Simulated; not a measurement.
**A film clamped to a substrate in NaBi**

Level of theory: DFT r2SCAN, scalar-relativistic, plane waves, PAW. The runs took a 500 eV cutoff, a Γ-centred 14×14×10 mesh and Gaussian smearing (0.15 eV). Spin–orbit coupling is left out, which can shift energies with elements as heavy as these. No spin polarisation. Energies are free energies at this smearing, counted from the undisturbed cell; pressure is positive in compression.

Reference structure (as given, not relaxed at this level; it stands at 0.1 GPa, and it needn't be the usual structure):

```
Na Bi
1.0
     3.40520    0.00000    0.00000
     0.00000    3.40520    0.00000
     0.00000    0.00000    4.86714
Na Bi
1 1
Cartesian
  1.7026 1.7026 2.4336
  0.0000 0.0000 0.0000
```

The cell (2 atoms, V0 = 56.44 Å³) is strained by p along both x and y and by q along z, fractional coordinates fixed. τp = (1/V0) ∂E/∂p = (σxx + σyy)(1 + p)(1 + q) and τq = (1/V0) ∂E/∂q = σzz(1 + p)², with tension positive.

| p | q | ΔE (meV/atom) | τp (GPa) | τq (GPa) |
| --- | --- | --- | --- | --- |
| 0.000 | 0.000 | 0.00 | -0.40 | 0.08 |
| -0.030 | 0.000 | 18.59 | -6.97 | -0.74 |
| 0.030 | 0.000 | 11.27 | 4.43 | 0.92 |
| 0.000 | -0.030 | 3.85 | -1.41 | -1.56 |
| 0.000 | 0.030 | 4.58 | 0.29 | 1.63 |

Question: Get the second derivatives of the energy density.

Answer: Central differences give A = ∂τp/∂p = 190 GPa (C11 + C22 + 2 C12), C = ∂τq/∂q = 53 GPa (C33) and the cross term B = ∂τq/∂p = 27.6 GPa (C13 + C23); ∂τp/∂q = 28.3 GPa must equal B, and any difference shows higher-order terms. Steps this large leave an error of some per cent of A or C in all of these, which can swamp a small B. The ions are clamped.

Question: A film of this crystal grows with z along the normal on a substrate that imposes p. How does its thickness respond, and what does the misfit cost?

Answer: Count p and q from the stress-free cell. A free surface needs τq = 0, so q = −(B/C) p = -0.52 p. The energy density left is (A − B²/C) p²/2 = M p², with the biaxial modulus M = 88 GPa; a misfit of 1 % costs 1.55 meV/atom, against 1.67 meV/atom if the thickness were held.

At p = -0.030 the energies along q are 27.7 (q = -0.030), 21.8 (q = -0.015), 18.6 (q = 0.000), 19.5 (q = 0.030) meV/atom.

Question: Does the linear rule hold at this misfit?

Answer: A parabola through the lowest point and its neighbours has its minimum at q = 0.012, 17.8 meV/atom. With the stress left in the starting cell, τp0 and τq0, linear elasticity gives q = −(τq0 + Bp)/C = 0.014 and E = V0(τp0 p + τq0 q + Ap²/2 + Bpq + Cq²/2)/N = 16.3 meV/atom. The two agree within a tenth in energy.

In a metal these slopes depend on the k mesh and the smearing.

Cost: 10 of the runs behind this (r2SCAN single point; inputs of 2 atoms) needed 9.8 to 11 s of wall time each (median 10 s), on one thread (processor not recorded). The program was a development build.
